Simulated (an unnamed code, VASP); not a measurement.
## GaAs in VASP and in the unnamed code

```xyz
2
Lattice="2.6899 0.0000 0.0000 0.0000 5.1189 0.0000 0.0000 0.0000 2.8145" Properties=species:S:1:pos:R:3 pbc="T T T"
Ga    0.0000    2.5595    1.7678
As    0.0000    0.0000    0.0616
```

Alike in both runs: task single point; functional PBEsol; k mesh 16 × 8 × 14; occupations gaussian, width 0.1 eV; no spin polarisation.

|  | VASP | unnamed code |
| --- | --- | --- |
| version | VASP 6.6.1 | unnamed code |
| potentials or method | VASP PAW PBE potentials, release 64 (Ga_d, As) | scalar-relativistic, plane waves, PAW |
| plane-wave cutoff (eV) | 520 | 420 |
| valence electrons in the cell | 18 | 28 |

VASP gave:

* gap on the k mesh at the Fermi level (eV): none
* pressure (GPa): -2.3
* largest component of the traceless stress (GPa): 1.09
* rms of the force components (eV/Å): 0.016

Which values does the unnamed code return?

gap on the k mesh at the Fermi level (eV): none; pressure (GPa): -2.4; largest component of the traceless stress (GPa): 1.08; rms of the force components (eV/Å): 0.017.

Atom by atom the forces differ by 0.001 eV/Å (rms over components). A gap of «none» marks a metal or a gap that the smearing closes. With one functional, cell and mesh, what is left measures potentials, basis and numerics. The two sets of potentials don't hold the same shells in valence.

Caveats: the PAW data sets were made with another functional, which shifts forces and pressure a little (VASP).
